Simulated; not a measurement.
Below is the output of a Python script on the Python package of the program (0.2.0) that makes a band structure of AgBr, space group F-43m. Write a script that gives it. Use: PBEsol, PAW, cutoff 463 eV, 4×4×4 k-points, fixed occupations.

```
Ag Br
1.0
     0.00000    3.11990    3.11990
     3.11990    0.00000    3.11990
     3.11990    3.11990    0.00000
Ag Br
1 1
Cartesian
  0.0000 0.0000 0.0000
  4.6798 4.6798 4.6798
```

```console
$ python bands_agbr.py
INFO converged          True
INFO n_iterations       6
INFO n_electrons        26.0
INFO n_kpoints          8
INFO n_pw               1363
INFO n_symmetry_ops     24
INFO free_energy_ev     -10259.212485354154
INFO fermi_energy_ev    4.865186020528805
INFO zero of the bands: 4.865 eV, the Fermi level found on the SCF mesh
channel 0 - computed levels within 4 eV of the Fermi level
  K    -3.571  -3.553  -2.457  -2.377  -2.186  -1.574  -1.184
  G    -3.981  -3.981  -3.981  -2.429  -2.429   0.000   0.000   0.000   0.943
  L    -3.796  -3.796  -2.380  -2.380  -2.296  -0.619  -0.619   3.145
  W    -3.951  -3.803  -3.454  -2.488  -2.218  -2.132  -1.896  -1.220
  X    -3.461  -3.461  -2.366  -2.310  -2.012  -1.508  -1.508
```

One script that gives this output:

`bands_agbr.py`:
```python
import logging
import sys

import dft as az
import numpy as np

logging.basicConfig(stream=sys.stdout, format="%(levelname)s %(message)s")
logger = logging.getLogger("dft_job")
logger.setLevel(logging.INFO)


def main() -> None:
    vectors = np.array([
        [0.0, 3.119896, 3.119896],
        [3.119896, 0.0, 3.119896],
        [3.119896, 3.119896, 0.0],
    ])
    system = (
        az.Lattice.of(vectors)
        .atom("Ag", (0.0, 0.0, 0.0))
        .atom("Br", (0.75, 0.75, 0.75))
    )

    path = [
        ("K", (-0.375, 0.0, 0.375)),
        ("G", (0.0, 0.0, 0.0)),
        ("L", (0.0, 0.0, 0.5)),
        ("W", (-0.5, -0.25, 0.25)),
        ("X", (-0.5, -0.5, 0.0)),
    ]
    base = (
        system.calculation()
        .functional("pbesol")
        .pseudopotentials("paw")
        .basis(17 * az.Ha)
        .kpoints(4, 4, 4)
        .occupations(az.OccupationsMethod.FIXED)
        .scf(tolerance=1e-07)
        .band_structure([point for _, point in path], intervals=4)
        .scf(extra_bands=10)
    )
    outcome = base.run(threads=1, pin="off")
    summary = outcome.report

    for key in ("converged", "n_iterations", "n_electrons", "n_kpoints", "n_pw", "n_symmetry_ops", "free_energy_ev", "fermi_energy_ev"):
        logger.info(f"{key:18s} {summary[key]}")

    bands = outcome.band_structure()
    fermi = bands.fermi_energy_ev
    logger.info(f"zero of the bands: {fermi:.3f} eV, the Fermi level found on the SCF mesh")
    for spin, channel in enumerate(bands.channels):
        print("channel", spin, "- computed levels within 4 eV of the Fermi level")
        for i, (label, _) in enumerate(path):
            levels = channel.eigenvalues_ev[i * 4] - fermi
            print(f"  {label:3s}", " ".join(f"{e:7.3f}" for e in levels if abs(e) < 4))


if __name__ == "__main__":
    main()
```

Total energies depend on the potentials; only differences at equal settings carry meaning. A total without «per atom» is that of the cell as typed. Under fixed occupations the level called the Fermi level is the highest filled one on the SCF mesh; off the mesh a filled band can lie a little above it. The k-point mesh is coarse, and energy and stress weren't tested for convergence. Only differences from the Fermi energy are physical; the zero of the scale is a convention. This cell is a computed structure, which may not be the phase found in nature. Gaps and levels are Kohn-Sham values on a finite set of k-points, without spin-orbit coupling. It ran for 2.7 s on 1 thread of Arm Neoverse V2 (shared host), peak memory 0.35 GiB.
